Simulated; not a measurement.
InBi:

```
Bi In
1.0
     4.95890    0.00000    0.00000
     0.00000    4.95890    0.00000
     0.00000    0.00000    4.83960
Bi In
2 2
Direct
  0.50000 0.00000 0.60820
  0.00000 0.50000 0.39180
  0.50000 0.50000 0.00000
  0.00000 0.00000 0.00000
```

- Program: an electronic-structure code
- Task: relaxation of cell and atoms
- Functional: RPBE
- Dispersion: D3(BJ)
- Potentials or basis: built-in PAW
- Cutoff: 420 eV (not typed: the program's choice for these potentials)
- k mesh: 6 × 6 × 6
- Occupations: fermi-dirac, width 0.05 eV
- Spin: no spin polarisation

At the start: volume 29.75 Å³/atom.

Task: How do energy, volume and symmetry change on relaxing?

Result: It ends after 10 steps and the volume is 21.73 Å³/atom (-26.9 %); space group P4/mmm (No. 123, to 0.05 Å).

The path:
| step | energy change (eV) | largest force (eV/Å) | volume (Å³) |
| --- | --- | --- | --- |
| 1 | 0.0000 | 0.2727 | 119.01 |
| 2 | -1.3805 | 0.8991 | 102.57 |
| 3 | -2.2114 | 0.6303 | 88.55 |
| 4 | -2.3204 | 0.2468 | 85.10 |
| 5 | -2.3608 | 0.0169 | 87.71 |
| 6 | -2.3636 | 0.0020 | 87.04 |
| 7 | -2.3636 | 0.0001 | 86.98 |
| 8 | -2.3569 | 0.0002 | 86.98 |
| 9 | -2.3569 | 0.0001 | 86.94 |
| 10 | -2.3569 | 0.0000 | 86.94 |

Final structure:
```xyz
4
Lattice="4.5397 0.0000 0.0000 0.0000 4.5397 0.0000 0.0000 0.0000 4.2183" Properties=species:S:1:pos:R:3 pbc="T T T"
Bi    2.2699    0.0000    2.1091
Bi    0.0000    2.2699    2.1092
In    2.2699    2.2699    0.0000
In    0.0000    0.0000    0.0000
```

Caveat: the volume moved by over 15 %; the plane-wave basis is chosen anew once the cell has moved, so the energies of steps on either side of that aren't comparable; the volume moved by -27 % from the deposited cell, more than functionals usually miss; the PAW data sets come from PBE, with cores solved anew for the run's functional, which leaves a small shift of forces and pressure.

Timing: the RPBE+D3(BJ) cell relaxation behind this (4 atoms in its input) took 29 s on 2 threads of AMD EPYC 7B13 (Zen 3), with a peak memory of 0.54 GiB. The command was `dft run input.yaml --threads 2 --pin off --max-ram 5120MiB --backend cpu --events-out ev --progress --plain --runs-dir out`. The host was shared, so the time is rough. The program was a development build.
